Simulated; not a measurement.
Here is a calculation.

The input input.yaml:

```yaml
crystal:
  lattice:
    - [3.3385202152, 0.0, 0.0]
    - [-1.6692601076, 2.8912433174, 0.0]
    - [0.0, 0.0, 12.55107349]
  atoms:
    - { symbol: Ta, position: [0.0, 0.0, 0.75] }
    - { symbol: Ta, position: [0.0, 0.0, 0.25] }
    - { symbol: S, position: [0.3333333333, 0.6666666667, 0.37346722] }
    - { symbol: S, position: [0.6666666667, 0.3333333333, 0.87346722] }
    - { symbol: S, position: [0.6666666667, 0.3333333333, 0.62653278] }
    - { symbol: S, position: [0.3333333333, 0.6666666667, 0.12653278] }
hamiltonian:
  xc: pbesol
  pseudopotentials: { kind: paw }
  dispersion: d3bj
kpoints:
  mp_grid: { grid: [9, 9, 3] }
scf:
  occupations: { method: fermi_dirac, width: 0.05 }
output:
  forces: true
  stress: true
relax:
  f_tol: 0.01
  max_steps: 40
  cell: { stress_tol: 0.05 }
```

Potentials or basis: built-in PAW.

Launch:

```bash
$ dft run input.yaml --threads 2 --pin off --max-ram 5120MiB --backend cpu --events-out ev --progress --plain --runs-dir out
```

(1) Estimate the space group after relaxing (to 0.05 Å).

(2) Predict the relaxed volume.

## Answers

(1) P6_3/mmc (No. 194).

(2) 17.23 Å³/atom.

Caveat: the PAW data sets come from PBE, with cores solved anew for the run's functional, which leaves a small shift of forces and pressure.

The PBEsol+D3(BJ) cell relaxation behind this (6 atoms in its input) took 17 s of wall time on 2 threads of Arm Neoverse V1, with a peak memory of 0.43 GiB. The host was shared, and the program was a development build.
